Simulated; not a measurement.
The system is Gd.

```
Gd
1.0
    -2.02500    2.02500    2.02500
     2.02500   -2.02500    2.02500
     2.02500    2.02500   -2.02500
Gd
1
Direct
  0.00000 0.00000 0.00000
```

This isn't the form of Gd at room conditions, which is hcp.

Base run:

```yaml
Program: an electronic-structure code
Functional: PBEsol
Potentials_or_basis: all-electron LAPW, scalar-relativistic
Cutoff: 163 eV
Density_cutoff: 653 eV
Basis_error_allowed: 0.001 eV/atom
k_mesh: 9 × 9 × 9
Occupations: fermi-dirac, width 0.05 eV
Spin: collinear spin, ferromagnetic start
Starting_moments: "[7.0] μB"
```

Its results: pressure -2.3 GPa; net moment 7.60 μB per cell; site moments Gd +7.43 μB.

Problem. After a change of settings the same cell gave: pressure -2.2 GPa; net moment 7.78 μB per cell; site moments Gd +7.58 μB. Which change was it?
A. functional from PBEsol to LDA
B. functional from PBEsol to r2SCAN
C. hubbard terms from none to Gd f U = 2 eV

Solution. C.

Caveats: an open f shell can end in a state above the lowest; the magnetic state may not be the lowest (some runs); U is the effective U less J, on atomic orbitals that reach past the spheres (some runs).

Not every run made on this cell is shown here.

Run times: 8 timed runs behind this took 2.9 to 15 s of wall time each (median 5.5 s), on 2 threads of Arm Neoverse V1 or Intel Xeon Platinum 8488C (Sapphire Rapids). Among them: PBEsol single point, 2.9 s; r2SCAN band structure, 15 s. The times give a sense of scale, and aren't a controlled comparison. The hosts were shared, and the program was a development build.
